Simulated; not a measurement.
**MoPt2: uniaxial strain along a**

One table from this session's results is given with a row withheld; the runs are named, their logs left out.

Program: an electronic-structure code. Level of theory: DFT PBEsol, scalar-relativistic, plane waves, PAW. These are calculated values, not measurements.

3 further runs of the same task are left out: 3 set aside as unsound or not needed.

## The starting structure

Symmetry: Immm, No. 71, orthorhombic system. Conventional cell: a = 2.745 Å, b = 3.933 Å, c = 8.263 Å, α = 90.00°, β = 90.00°, γ = 90.00°. Mo (site symmetry mmm) has 2 Mo at 2.74 Å and 10 Pt at 2.75 to 2.78 Å in its first shell of neighbours. Pt (site symmetry mm2) has 7 Pt at 2.70 to 2.79 Å and 5 Mo at 2.75 to 2.78 Å in its first shell of neighbours.

Coordinates:

```
Mo Pt
1.0
     2.74478    0.00000    0.00000
     0.00000    3.93294    0.00000
     0.00000    0.00000    8.26303
Mo Pt
2 4
Direct
  0.00000 0.00000 0.00000
  0.50000 0.50000 0.50000
  0.50000 0.50000 0.83663
  0.00000 0.00000 0.66337
  0.00000 0.00000 0.33663
  0.50000 0.50000 0.16337
```

The unstrained cell was computed beforehand with the same settings: E(σ→0) = -59332.6061 eV for 6 atoms, gap none (metal).

The first run:

input.yaml

```yaml
crystal:
  lattice:
    - [2.7173360074, 0.0, 0.0]
    - [0.0, 3.9427708607, 0.0]
    - [0.0, 0.0, 8.2836880324]
  atoms:
    - { symbol: Mo, position: [0.0, 0.0, 0.0] }
    - { symbol: Mo, position: [0.5, 0.5, 0.5] }
    - { symbol: Pt, position: [0.5, 0.5, 0.8366345824] }
    - { symbol: Pt, position: [0.0, 0.0, 0.6633654176] }
    - { symbol: Pt, position: [0.0, 0.0, 0.3366345824] }
    - { symbol: Pt, position: [0.5, 0.5, 0.1633654176] }
basis:
  ecutwfc: 420
kpoints:
  mp_grid: { grid: [14, 10, 6] }
hamiltonian:
  xc: pbesol
scf:
  occupations: { method: gaussian, width: 0.1 }
output:
  forces: true
  stress: true
  eigenvalues: true
  write_density: true
  write_potential: true
  elf: true
  volumetric_format: npy
relax:
  adjacent_minimum: "off"
  f_tol: 0.008
  max_steps: 40
  cell: { stress_tol: 0.015, fix: [a, angles] }
```

The run is started by

```sh
$ dft run input.yaml --threads 1 --pin off --max-ram 2560MiB --backend cpu --events-out ev --progress --plain --runs-dir out
```

Steps of the session up to this table: At -1.0 %; Strain +1.0 %; At -2.0 %; At +2.0 %; The cell strained by -3.0 %; The cell strained by +3.0 %.

One table of the session follows, with a row left open; its other results are not shown here.

It belongs to the step «Energy and stress against strain (a metal throughout)». Lengths are those of the vectors of the cell that was run; stresses in GPa:

```
strain (%)  ΔE (meV/atom)  a (Å)  b (Å)
      -3.0           19.8  2.662  3.991
      -2.0            8.5  2.690  3.972
      -1.0            2.1  2.717  3.952
      +0.0            0.0  2.745  3.933
      +1.0            1.5  2.772  3.911
      +2.0              ?      ?      ?
      +3.0           12.8  2.827  3.869
```

Estimate the missing values for strain (%) = +2.0.

Worked estimate for «ΔE (meV/atom)». A straight line through the neighbours (1.0, 1.5) and (3.0, 12.8) gives 1.5 + (12.8 − 1.5) × (2.0 − 1.0) / (3.0 − 1.0) = 7.2; a parabola fitted to 3 rows on both sides gives 5.8.

**Answer.** ΔE (meV/atom): 5.9; a (Å): 2.800; b (Å): 3.890. In «ΔE (meV/atom)» the line misses by +1.3 and the parabola by -0.1.

ΔE is over the unstrained cell. Stress in GPa, positive in compression, on the Cartesian axes of the input. 

Wall times with 6 atoms in the input, where recorded: PBEsol single point, 40 s on one thread of Arm Neoverse V2; PBEsol cell relaxation (6 runs), 4.4 to 6.5 min each on one thread of Arm Neoverse V1. This isn't a like-for-like benchmark. The hosts were shared, so the times are rough. The program was a development build.
